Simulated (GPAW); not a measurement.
Runs of GPAW 26.7.0 on TiTe2. It takes space group P-3m1 (No. 164, trigonal). The conventional cell has a = 3.777 Å, b = 3.777 Å, c = 6.498 Å, α = 90.00°, β = 90.00°, γ = 120.00°. Te (site symmetry 3m) is surrounded by 3 Ti at 2.77 Å. Ti (site symmetry -3m) has 6 Te at 2.77 Å as nearest neighbours. 

```csv
task,level,potentials or basis,spin,cell,k mesh,optimizer,fmax,max steps,convergence,band path,gap on the mesh (eV),pressure (GPa),relaxed volume (Å³/atom),largest force (eV/Å)
relaxation of cell and atoms,PBEsol,"PAW data sets generated in the run's folder for this functional, pw",off,relaxed,7 × 7 × 4,BFGS,0.02 eV/Å,60,density=1e-05 forces=0.0001,-,none,0.0,(a),-
relaxation of cell and atoms,PBEsol+D4,"PAW data sets generated in the run's folder for this functional, pw",off,relaxed,7 × 7 × 4,BFGS,0.02 eV/Å,60,density=1e-05 forces=0.0001,-,none,-0.1,24.34,0.01
relaxation of cell and atoms,PBEsol+D3,"PAW data sets generated in the run's folder for this functional, pw",off,relaxed,7 × 7 × 4,BFGS,0.02 eV/Å,60,density=1e-05 forces=0.0001,-,none,0.0,24.41,-
relaxation of cell and atoms,PBEsol+D3(BJ)+ATM,"PAW data sets generated in the run's folder for this functional, pw",off,relaxed,7 × 7 × 4,BFGS,0.02 eV/Å,60,density=1e-05 forces=0.0001,-,none,0.0,23.50,0.02
band structure,r2SCAN,"GPAW PAW data sets (gpaw-data 1.2.1), pw","SOC, no magnetisation",as given,6 × 6 × 3,-,-,-,-,"GMKGALHA,LM,KH",-,0.6,-,(b)
```

Alike in all rows: cutoff (eV) 600; smearing fermi-dirac 0.05 eV.

**Question.** Estimate the missing entries.

**Answer.** (a) 25.17; (b) 0.23.

Caveats: the real-space grid changes only in steps as the cell moves (some runs); this functional lacks dispersion, which binds the layers, so the pressure and a relaxed spacing across them are unreliable (some runs); spin-orbit coupling was added after a scalar SCF, so levels and gaps hold it while energy, forces, pressure and moments don't (some runs); this program's spin-orbit splittings come out too wide for heavy elements (some runs); the PAW data sets were made with another functional, which shifts forces and pressure a little (some runs).

A k mesh can miss the band edges, and rows without SOC leave out spin-orbit coupling on Te.

A gap of «none» marks a metal or a gap under the smearing width.

Runs at the PBE level aren't shown here.

Cost: 5 timed runs behind this (inputs of 3 atoms) took 2.6 to 6.2 min of wall time each (median 4.2 min), on one thread of Intel Xeon Platinum 8488C (Sapphire Rapids) or Intel Xeon Platinum 8581C (Emerald Rapids). Of these: r2SCAN band structure, 2.6 min; PBEsol+D3 cell relaxation, 4.1 min; PBEsol cell relaxation, 4.5 min; PBEsol+D4 cell relaxation, 6.2 min. The times give a sense of scale, and aren't a controlled comparison. The hosts were shared with other jobs.
